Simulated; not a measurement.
# TiAu (Pm-3m): reference runs

Aim: a first look at TiAu with PBEsol, on the cell as given and on a disturbed one.

Program: an electronic-structure code. These are calculated values, not measurements. Logs are shortened: lines on timing, memory, paths and dates and some standing lists are left out, and cuts for length are marked.

### Step 1. The structure

Symmetry: Pm-3m, No. 221, cubic system. The conventional cell has a = 3.254 Å, b = 3.254 Å, c = 3.254 Å, α = 90.00°, β = 90.00°, γ = 90.00°. Around Au (site symmetry m-3m) lie 8 Ti at 2.82 Å. Ti (site symmetry m-3m) has 8 Au at 2.82 Å as nearest neighbours.

Measurements of this composition are mostly on another form, of space group No. 51.

### Step 2. Single point, PBEsol

Contents of input.yaml:

```yaml
crystal:
  lattice:
    - [3.254, 0.0, 0.0]
    - [0.0, 3.254, 0.0]
    - [0.0, 0.0, 3.254]
  atoms:
    - { symbol: Au, position: [0.0, 0.0, 0.0] }
    - { symbol: Ti, position: [0.5, 0.5, 0.5] }
hamiltonian:
  xc: pbesol
  pseudopotentials: { kind: paw }
kpoints:
  mp_grid: { grid: [8, 8, 8] }
scf:
  occupations: { method: fermi_dirac, width: 0.05 }
output:
  forces: true
  stress: true
  eigenvalues: true
  write_density: true
  write_potential: true
  elf: true
  volumetric_format: npy
```

Potentials or basis: built-in PAW.

Started as:

```
dft run input.yaml --threads 2 --pin off --max-ram 5632MiB --backend cpu --events-out ev --progress --plain --runs-dir out
```

Standard output:

```text
Warning: RAYON_NUM_THREADS=2 ignored (pool sized by the plan → 2); use --threads N
Engine: dft, aarch64-unknown-linux-gnu
Pseudopotentials: kind: paw
Pseudopotential: Au, paw, valence charge 19, recommended cutoff 420 eV (normal), Au.paw
Pseudopotential: Ti, paw, valence charge 12, recommended cutoff 420 eV (normal), Ti.paw
Functional definition: PBEsol
  exchange = pbesol_x
  correlation = pbesol_c
Crystal: 2 atoms, lattice volume = 34.455 Å³
Basis set: ecut = 420 eV, 691 PW (Γ), exchange–correlation on 48×48×48 points (8 copies of the dense FFT grid, shifted against one another)
Bands: 20, of which v1, the nominal top of the filled ones, is band 16 counted from 1 (15 counted from 0)
Symmetry: 48 space group operations
Space group: Pm-3m (ITA 221), of the structure as read, at distance tolerance 3.3e-5 Å
k-points: 35 of 512
Non-local potential: Au, projectors of the file, l = 0: 3, l = 1: 2, l = 2: 2, l = 3: 1
Non-local potential: Ti, projectors of the file, l = 0: 3, l = 1: 2, l = 2: 3, l = 3: 1
PAW form: soft (Blöchl's): semilocal exchange-correlation on the pseudo side does not see the compensation charge
PAW frozen core: Au, regenerated for the run's functional, and the local potential with it (the file was generated under x = pbe(κ = 0.804, μ = 0.2195149727645171), c = pbe(β = 0.06672455060314922))
PAW frozen core: Ti, regenerated for the run's functional, and the local potential with it (the file was generated under x = pbe(κ = 0.804, μ = 0.2195149727645171), c = pbe(β = 0.06672455060314922))
PAW one-centre angular grid: Au, 590 points (default); XC on 64 Gauss nodes
PAW one-centre angular grid: Ti, 590 points (default); XC on 64 Gauss nodes
Initial density: superposition of atomic densities (neutral atoms: chi_scale 0, normalization atom), corrected by the library's trained network
Initial wavefunctions: pseudopotential atomic-orbital guess
Functional: x = pbesol(κ = 0.804, μ = 0.12345679012345678), c = pbesol(β = 0.046)
SCF iter   1: F=—  HF=-15481.671638 eV  |F-HF|=—  |Δ(HF+E_count)|=         —  Δρ=7.51e-3  dr2=1.35e-2  ethr=1.77e-3  ⟨swp⟩=4.2  Hψ=2650  notcnv=0
preconditioner: auto → none  [metal: Δε(μ)=0.046 eV  Ē_g=5.953 eV  σ=0.050 eV  W_gap=0.23  n_scr=6 (ndim 8)  ℏωp=24.5 eV  f_vac=0.000  D(μ)=4.14/eV (n_scr^D=56)  sad-step TF]
SCF iter   2: F=—  HF=-15481.669758 eV  |F-HF|=—  |Δ(HF+E_count)|=   1.88e-3  Δρ=4.14e-3  dr2=4.20e-3  ethr=4.36e-5  ⟨swp⟩=2.0  Hψ=1102  notcnv=0
SCF iter   3: F=—  HF=-15481.668883 eV  |F-HF|=—  |Δ(HF+E_count)|=   8.75e-4  Δρ=3.11e-4  dr2=3.08e-5  ethr=1.36e-5  ⟨swp⟩=2.3  Hψ=1139  notcnv=0
SCF iter   4: F=—  HF=-15481.668863 eV  |F-HF|=—  |Δ(HF+E_count)|=   2.04e-5  Δρ=1.26e-4  dr2=5.30e-6  ethr=9.93e-8  ⟨swp⟩=2.3  Hψ=1060  notcnv=0
iter 5 did not close the SCF: its close was put off for the readings that it lacked (scf_convergence_deferred on its scf_iter line)
SCF iter   5: F=-15481.668862 eV  HF=-15481.668862 eV  |F-HF|=2.77e-9  |Δ(HF+E_count)|=   1.16e-6  Δρ=1.38e-5  dr2=3.85e-8  ethr=1.71e-8  ⟨swp⟩=2.3  Hψ=1116  notcnv=0
SCF iter   6: F=-15481.668862 eV  HF=-15481.668862 eV  |F-HF|=6.49e-10  |Δ(HF+E_count)|=   1.12e-8  Δρ=2.08e-6  dr2=7.95e-10  ethr=1.24e-10  ⟨swp⟩=5.0  Hψ=3866  notcnv=0
SCF 1 converged in 6 iterations: F = -15481.668862 eV  dr2 = 7.95e-10
SCF converged after 6 iterations
Free energy (F): -15481.668862 eV
Harris-Foulkes:  -15481.668862 eV  (|F-HF|=6.49e-10)
Internal energy: -15481.635471 eV  (E = F + TS)
E sigma→0 (E₀):  -15481.652167 eV
Entropy (-TS):   -0.033390 eV (-16.695 meV/atom)
Fermi energy:    17.226598 eV
--- Per-component energies (eV) ---
  E_band       = -403.478386
  E_kinetic    = 874.623605
  E_local      = -2667.973876  (includes V_loc(G=0)·N_el)
  E_nonlocal   = 83.367882
  E_hartree    = 1117.372781
  E_xc         = -324.035975
  E_vxc        = -397.115251  (∫ρ·V_xc dr)
  E_paw        = -10586.026920  (= ΣΔE_a)
  E_vpaw       = -531.128101  (= ΣTr[D̂ρ^β])
  E_aug_tail   = 0.001507  (compensation charges beyond the density's cutoff)
  E_ewald      = -3979.413339
  E_core_change = 0.448863  (= ΣΔE_core)
  E_smearing   = -0.033390  (= −TS)
  E_closure    = -0.000000  (closes the sum)
  Σ components = -15481.668862   (vs F -15481.668862, Δ=0.00e0)
--- Forces (eV/Å), atoms counted from 1 ---
  atom   1  Au    -0.00000000     0.00000000     0.00000000
  atom   2  Ti     0.00000000    -0.00000000     0.00000000
  max |Σ_I F_I| component: 2.72e-29 eV/Å
--- Stress (GPa, compression-positive) ---
       -4.975513       0.000000       0.000000
        0.000000      -4.975513       0.000000
        0.000000       0.000000      -4.975513
  P = ⅓ Tr σ = -4.9755 GPa (-49.755 kbar)
--- Band table (eV; the first three rows and the last of 35) ---
  k-point 0: bands = ["-89.0729", "-40.4199", "-40.4199", "-40.4199", "-40.0298", "-16.3116", "-16.3116", "-16.3116", "8.5003", "10.9792", "10.9792", "12.8534", "12.8534", "12.8534", "17.4776", "17.4776", "19.1535", "19.1535", "19.1535", "23.8769"]
  k-point 1: bands = ["-89.0728", "-40.4278", "-40.4196", "-40.4196", "-40.0240", "-16.3312", "-16.3106", "-16.3106", "8.7712", "11.0576", "11.1369", "12.7941", "12.7941", "12.8932", "17.3330", "17.5038", "18.7882", "18.7882", "19.0788", "22.6198"]
  k-point 2: bands = ["-89.0726", "-40.4461", "-40.4188", "-40.4188", "-40.0107", "-16.3782", "-16.3082", "-16.3082", "9.5043", "11.2612", "11.5935", "12.6544", "12.6544", "12.9929", "16.9706", "17.2971", "18.1281", "18.1281", "18.8957", "20.6713"]
  k-point 34: bands = ["-89.0713", "-40.4414", "-40.4414", "-40.4414", "-39.9987", "-16.4144", "-16.4144", "-16.4144", "11.5133", "11.5133", "11.5133", "13.9278", "13.9278", "15.2887", "15.2887", "15.2887", "19.4043", "19.4043", "19.5151", "24.7209"]
```

rho_z.tsv:

```text
# z_ang	rho[e/angstrom^3]
# format = dft-planar-average/11
# lattice	3.254000000	0.000000000	0.000000000
# lattice	0.000000000	3.254000000	0.000000000
# lattice	0.000000000	0.000000000	3.254000000
# sites	2
# site	79	0.000000000	0.000000000	0.000000000
# site	22	1.627000000	1.627000000	1.627000000
0.000000	1.665915e0
0.135583	1.583779e0
0.271167	1.368950e0
0.406750	1.087003e0
0.542333	8.043341e-1
0.677917	5.709032e-1
[... 16 lines left out ...]
2.982833	1.368950e0
3.118417	1.583779e0
```

v_z.tsv:

```text
# z_ang	v_es[eV]	v_tot[eV]
# format = dft-planar-average/11
# xc	pbesol
# density_cutoff_ev	1680
# datasets	Au=:simpson_from_first_knot:soft:shift=-1073664	Ti=:simpson_from_first_knot:soft:shift=-797321
# lattice	3.254000000	0.000000000	0.000000000
# lattice	0.000000000	3.254000000	0.000000000
# lattice	0.000000000	0.000000000	3.254000000
# sites	2
# site	79	0.000000000	0.000000000	0.000000000
# site	22	1.627000000	1.627000000	1.627000000
0.000000	5.982232e0	-7.917145e0
0.135583	6.169603e0	-7.617909e0
0.271167	6.762083e0	-6.708938e0
0.406750	7.788591e0	-5.190964e0
0.542333	9.198246e0	-3.171831e0
0.677917	1.065386e1	-1.144106e0
[... 16 lines left out ...]
2.982833	6.762083e0	-6.708938e0
3.118417	6.169603e0	-7.617909e0
```

Wall time 1.1 s (2 threads of Arm Neoverse V2, shared host); peak memory 0.3 GiB.

Results:

```yaml
Free_energy: -15481.6689 eV
Pressure: -5.0 GPa
Band_gap_on_the_k_mesh: none (metal or under the smearing width)
```

Levels at points of the mesh, in eV from the Fermi level:
```csv
k point,band 12,band 13,band 14,band 15,band 16,band 17,band 18,band 19,band 20
"(0.00, 0.00, 0.00)",-4.37,-4.37,-4.37,0.25,0.25,1.93,1.93,1.93,6.65
"(0.00, 0.00, -0.50)",-4.76,-4.08,-3.92,-2.43,-0.81,0.22,0.22,1.40,2.56
"(0.00, -0.50, -0.50)",-5.19,-3.34,-2.10,-0.37,-0.37,0.68,1.91,1.91,2.12
"(-0.50, -0.50, -0.50)",-3.30,-3.30,-1.94,-1.94,-1.94,2.18,2.18,2.29,7.49
```

Caveat: the PAW data sets come from PBE, with cores solved anew for the run's functional, which leaves a small shift of forces and pressure. The run has no spin-orbit coupling, so splittings on Au are missing.

### Step 3. Single point, PBEsol (atoms moved at random, drawn with an rms of 0.05 Å)

Contents of input.yaml:

```yaml
crystal:
  lattice:
    - [3.254, 0.0, 0.0]
    - [0.0, 3.254, 0.0]
    - [0.0, 0.0, 3.254]
  atoms:
    - { symbol: Au, position: [0.004254, -0.013781, 0.007394] }
    - { symbol: Ti, position: [0.50773, 0.502898, 0.501756] }
hamiltonian:
  xc: pbesol
  pseudopotentials: { kind: paw }
kpoints:
  mp_grid: { grid: [8, 8, 8] }
scf:
  occupations: { method: fermi_dirac, width: 0.05 }
output:
  forces: true
  stress: true
  eigenvalues: true
```

Potentials or basis: built-in PAW.

Started as:

```
dft run input.yaml --threads 2 --pin off --max-ram 5632MiB --backend cpu --events-out ev --progress --plain --runs-dir out
```

Standard output:

```text
Warning: RAYON_NUM_THREADS=2 ignored (pool sized by the plan → 2); use --threads N
[... 7 set-up lines as earlier in the session ...]
Crystal: 2 atoms, lattice volume = 34.455 Å³
Basis set: ecut = 420 eV, 691 PW (Γ), exchange–correlation on 48×48×48 points (8 copies of the dense FFT grid, shifted against one another)
Bands: 20, of which v1, the nominal top of the filled ones, is band 16 counted from 1 (15 counted from 0)
Symmetry: 1 space group operations
Space group: P1 (ITA 1), of the structure as read, at distance tolerance 3.3e-5 Å
k-points: 260 of 512 (time reversal used)
[... 10 set-up lines as earlier in the session ...]
SCF iter   1: F=—  HF=-15481.667672 eV  |F-HF|=—  |Δ(HF+E_count)|=         —  Δρ=7.47e-3  dr2=1.35e-2  ethr=1.77e-3  ⟨swp⟩=4.2  Hψ=19713  notcnv=0
preconditioner: auto → none  [metal: Δε(μ)=0.033 eV  Ē_g=5.959 eV  σ=0.050 eV  W_gap=0.17  n_scr=6 (ndim 8)  ℏωp=24.5 eV  f_vac=0.000  D(μ)=4.12/eV (n_scr^D=56)  sad-step TF]
SCF iter   2: F=—  HF=-15481.665785 eV  |F-HF|=—  |Δ(HF+E_count)|=   1.89e-3  Δρ=4.10e-3  dr2=4.17e-3  ethr=4.35e-5  ⟨swp⟩=2.0  Hψ=8187  notcnv=0
SCF iter   3: F=—  HF=-15481.664914 eV  |F-HF|=—  |Δ(HF+E_count)|=   8.71e-4  Δρ=3.14e-4  dr2=3.09e-5  ethr=1.35e-5  ⟨swp⟩=2.3  Hψ=8429  notcnv=0
SCF iter   4: F=—  HF=-15481.664897 eV  |F-HF|=—  |Δ(HF+E_count)|=   1.72e-5  Δρ=1.38e-4  dr2=6.07e-6  ethr=9.96e-8  ⟨swp⟩=2.2  Hψ=7949  notcnv=0
SCF iter   5: F=—  HF=-15481.664895 eV  |F-HF|=—  |Δ(HF+E_count)|=   1.47e-6  Δρ=2.15e-5  dr2=1.19e-7  ethr=1.96e-8  ⟨swp⟩=2.4  Hψ=8265  notcnv=0
SCF iter   6: F=-15481.664895 eV  HF=-15481.664895 eV  |F-HF|=1.64e-8  |Δ(HF+E_count)|=   4.80e-9  Δρ=8.81e-6  dr2=2.16e-8  ethr=3.23e-10  ⟨swp⟩=4.1  Hψ=16754  notcnv=0
SCF 1 converged in 6 iterations: F = -15481.664895 eV  dr2 = 2.16e-8
SCF converged after 6 iterations
Free energy (F): -15481.664895 eV
Harris-Foulkes:  -15481.664895 eV  (|F-HF|=1.64e-8)
Internal energy: -15481.631586 eV  (E = F + TS)
E sigma→0 (E₀):  -15481.648241 eV
Entropy (-TS):   -0.033310 eV (-16.655 meV/atom)
Fermi energy:    17.224977 eV
--- Per-component energies (eV) ---
  E_band       = -403.535924
  E_kinetic    = 874.671282
  E_local      = -2669.298694  (includes V_loc(G=0)·N_el)
  E_nonlocal   = 83.360774
  E_hartree    = 1117.999695
  E_xc         = -324.051823
  E_vxc        = -397.136363  (∫ρ·V_xc dr)
  E_paw        = -10586.030142  (= ΣΔE_a)
  E_vpaw       = -531.135681  (= ΣTr[D̂ρ^β])
  E_aug_tail   = 0.001500  (compensation charges beyond the density's cutoff)
  E_ewald      = -3978.733041
  E_core_change = 0.448863  (= ΣΔE_core)
  E_smearing   = -0.033310  (= −TS)
  E_closure    = 0.000000  (closes the sum)
  Σ components = -15481.664895   (vs F -15481.664895, Δ=0.00e0)
--- Forces (eV/Å), atoms counted from 1 ---
  atom   1  Au     0.02710672     0.12620840    -0.04386341
  atom   2  Ti    -0.02706995    -0.12603015     0.04380784
  max |Σ_I F_I| component: 1.78e-4 eV/Å
--- Stress (GPa, compression-positive) ---
       -4.837644       0.031949      -0.011027
        0.031949      -4.852897      -0.051735
       -0.011027      -0.051735      -4.839101
  P = ⅓ Tr σ = -4.8432 GPa (-48.432 kbar)
--- Band table (eV; the first three rows and the last of 260) ---
  k-point 0: bands = ["-89.0773", "-40.4255", "-40.4250", "-40.4230", "-40.0262", "-16.3107", "-16.3101", "-16.3056", "8.5009", "10.9718", "10.9794", "12.8435", "12.8525", "12.8526", "17.4659", "17.4795", "19.1501", "19.1506", "19.1572", "23.8800"]
  k-point 1: bands = ["-89.0772", "-40.4331", "-40.4249", "-40.4226", "-40.0205", "-16.3298", "-16.3095", "-16.3047", "8.7718", "11.0546", "11.1319", "12.7852", "12.7925", "12.8907", "17.3245", "17.5018", "18.7910", "18.7952", "19.0787", "22.6234"]
  k-point 2: bands = ["-89.0770", "-40.4513", "-40.4241", "-40.4218", "-40.0074", "-16.3768", "-16.3071", "-16.3022", "9.5048", "11.2560", "11.5892", "12.6459", "12.6509", "12.9880", "16.9658", "17.2934", "18.1322", "18.1467", "18.9000", "20.6736"]
  k-point 259: bands = ["-89.0757", "-40.4469", "-40.4465", "-40.4443", "-39.9955", "-16.4135", "-16.4129", "-16.4083", "11.5104", "11.5112", "11.5112", "13.9218", "13.9240", "15.2837", "15.2914", "15.2920", "19.4041", "19.4081", "19.5177", "24.5621"]
```

Wall time 7.1 s (2 threads of Arm Neoverse V2, shared host); peak memory 0.45 GiB.

Results:

```
Free energy            : -15481.6649 eV
Pressure               : -4.8 GPa
Largest force          : 0.136 eV/Å
Band gap on the k mesh : none (metal or under the smearing width)
```

Forces in eV/Å, atoms in the order of the input:
```
Au   0.027  0.126 -0.044
Ti  -0.027 -0.126  0.044
```

Stress tensor (GPa, compression positive):
```
-4.84  0.03 -0.01
 0.03 -4.85 -0.05
-0.01 -0.05 -4.84
```

Levels at points of the mesh, in eV from the Fermi level:
| k point | band 13 | band 14 | band 15 | band 16 | band 17 | band 18 | band 19 | band 20 |
| --- | --- | --- | --- | --- | --- | --- | --- | --- |
| (0.00, 0.00, 0.00) | -4.37 | -4.37 | 0.24 | 0.25 | 1.93 | 1.93 | 1.93 | 6.66 |
| (0.00, 0.00, -0.50) | -4.09 | -3.92 | -2.43 | -0.80 | 0.23 | 0.24 | 1.41 | 2.56 |
| (0.00, -0.50, 0.00) | -4.09 | -3.92 | -2.43 | -0.80 | 0.23 | 0.23 | 1.41 | 2.57 |
| (0.00, -0.50, -0.50) | -3.35 | -2.09 | -0.37 | -0.37 | 0.69 | 1.91 | 1.92 | 2.13 |
| (-0.50, 0.00, 0.00) | -4.09 | -3.92 | -2.43 | -0.80 | 0.23 | 0.24 | 1.41 | 2.56 |
| (-0.50, 0.00, -0.50) | -3.35 | -2.10 | -0.37 | -0.37 | 0.68 | 1.90 | 1.90 | 2.12 |
| (-0.50, -0.50, 0.00) | -3.35 | -2.09 | -0.37 | -0.37 | 0.69 | 1.91 | 1.92 | 2.13 |
| (-0.50, -0.50, -0.50) | -3.30 | -1.94 | -1.93 | -1.93 | 2.18 | 2.18 | 2.29 | 7.34 |

Caveat: the PAW data sets come from PBE, with cores solved anew for the run's functional, which leaves a small shift of forces and pressure. The run has no spin-orbit coupling, so splittings on Au are missing.
